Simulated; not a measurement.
## Energy landscape near a Na₂MgPb structure

Computed with DFT PBEsol, scalar-relativistic, plane waves, PAW.

Settings: cutoff 420 eV, Γ-centred mesh 12×12×4 on the computed 8-atom cell, Gaussian smearing of 0.10 eV; no spin polarisation.

Reference cell:

```
Na Mg Pb
1.0
     5.11000    0.00000    0.00000
    -2.55500    4.42539    0.00000
     0.00000    0.00000   10.17100
Na Mg Pb
4 2 2
Cartesian
  0.0000 2.9503 5.9073
  2.5550 1.4751 0.8218
  0.0000 2.9503 9.3492
  2.5550 1.4751 4.2637
  0.0000 0.0000 2.5427
  0.0000 0.0000 7.6282
  0.0000 2.9503 2.5427
  2.5550 1.4751 7.6282
```

Each variant moves atoms of this cell by the vectors given, if any (Å), and then applies a symmetric strain (tensor components, Cartesian axes). The reference cell isn't relaxed at this level. Energies are per atom at zero smearing, counted from the reference cell. Pressure is positive in compression.

1. strain (xx yy zz yz xz xy, %) 0.90 0.90 6.90 0.00 0.00 0.00; moves: Na1 (0.000, 0.000, -0.085); Na2 (0.000, 0.000, -0.085); Na3 (0.000, 0.000, 0.085); Na4 (0.000, 0.000, 0.085)
2. strain (xx yy zz yz xz xy, %) -0.90 -0.90 2.10 0.00 0.00 0.00; moves: Na1 (0.000, 0.000, -0.085); Na2 (0.000, 0.000, -0.085); Na3 (0.000, 0.000, 0.085); Na4 (0.000, 0.000, 0.085)
3. strain (xx yy zz yz xz xy, %) 6.55 6.55 -2.45 0.00 0.00 0.00; moves: Na1 (0.000, 0.000, 0.178); Na2 (0.000, 0.000, -0.091); Na3 (0.000, 0.000, -0.178); Na4 (0.000, 0.000, 0.091)

The reference cell has pressure -0.27 GPa, largest force 0.022 eV/Å and gap none (metal).

```tsv
result	ΔE (meV/atom)	P (GPa)	largest force (eV/Å)	gap on mesh (eV)
A	60.5	-2.17	0.47	0.04
B	25.2	-1.51	0.20	0
C	6.2	-0.18	0.17	0
```

(1) Which variant gave which result?

Spin-orbit coupling is left out, which matters for the bands of heavy elements.

Answers

(1) A is 3, B is 1, C is 2. The pressure falls as the cell grows: from the smallest volume to the largest the variants are 2, 1, 3.

Cost: 4 runs of about 3.3 core-minutes in all, on Arm Neoverse V2 (shared hosts).